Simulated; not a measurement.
A plane-wave DFT run (scalar-relativistic PAW potentials unless the input names others): input and command.

```yaml
crystal:
  lattice:
    - [3.1301725758, 0.0089011105, 0.0266350888]
    - [-1.5573777001, 2.7089137366, -0.0054866299]
    - [0.0418039632, 0.0141920509, 4.8819163046]
  atoms:
    - { symbol: Li, position: [0.332688399, 0.660771679, 0.3810940639] }
    - { symbol: Li, position: [0.6712850305, 0.336102771, 0.8796944254] }
    - { symbol: F, position: [0.3295462945, 0.6674037742, 0.9957055495] }
    - { symbol: F, position: [0.666480276, 0.3357217757, 0.4935019612] }
basis:
  ecutwfc: 420
kpoints:
  mp_grid: { grid: [12, 12, 6] }
hamiltonian:
  xc: pbe
scf:
  occupations: { method: gaussian, width: 0.05 }
  max_iter: 2
output:
  forces: true
  eigenvalues: true
  stress: true
```

```bash
dft run input.yaml --threads 1 --pin off --max-ram 2560MiB --backend cpu --events-out ev --progress --plain --runs-dir out
```

Abridged log:
```
Basis set: ecut = 420 eV, 805 PW (Γ), exchange–correlation on 48×48×72 points (8 copies of the dense FFT grid, shifted against one another)
Bands: 14, of which v1, the nominal top of the filled ones, is band 10 counted from 1 (9 counted from 0)
Symmetry: 1 space group operations
k-points: 436 of 864 (time reversal used)
SCF iter   1: F=—  HF=-2032.366358 eV  |F-HF|=—  |Δ(HF+E_count)|=         —  Δρ=7.83e-4  dr2=1.49e-4  ethr=1.77e-3  ⟨swp⟩=3.0  Hψ=58138  notcnv=0
SCF iter   2: F=—  HF=-2032.366651 eV  |F-HF|=—  |Δ(HF+E_count)|=   2.93e-4  Δρ=4.23e-4  dr2=2.84e-5  ethr=7.46e-7  ⟨swp⟩=2.1  Hψ=27128  notcnv=0
```

Task: Find the fault.

Result: The fault is too few SCF iterations (scf.max_iter: not typed → 2, the first being the value of the sound run). Setting it back cures it. The log, from which this was withheld above, says: «Error: did not converge after 2 iterations: dr2 = 2.84e-5 (threshold 1.00e-7), under the density mixer `msr1`, which `scf.mixing.algorithm: auto` chose by the deck's other keys (type `scf.mixing.algorithm: msr1` to keep it); raise `scf.max_iter`, which need not help a stalled SCF, or adjust the mixing (`scf.mixing`) or, under a smearing, its width (`scf.occupations.width` …» The run stopped without converging. A reference run from the same start on usual settings converged with pressure 0.02 GPa, largest force 0.091 eV/Å, gap on the mesh 7.59 eV.

Time: 5.5 s on 1 thread of AMD EPYC 9R45 96-Core Processor (Zen 5), with other jobs on the host, peak memory 0.53 GiB.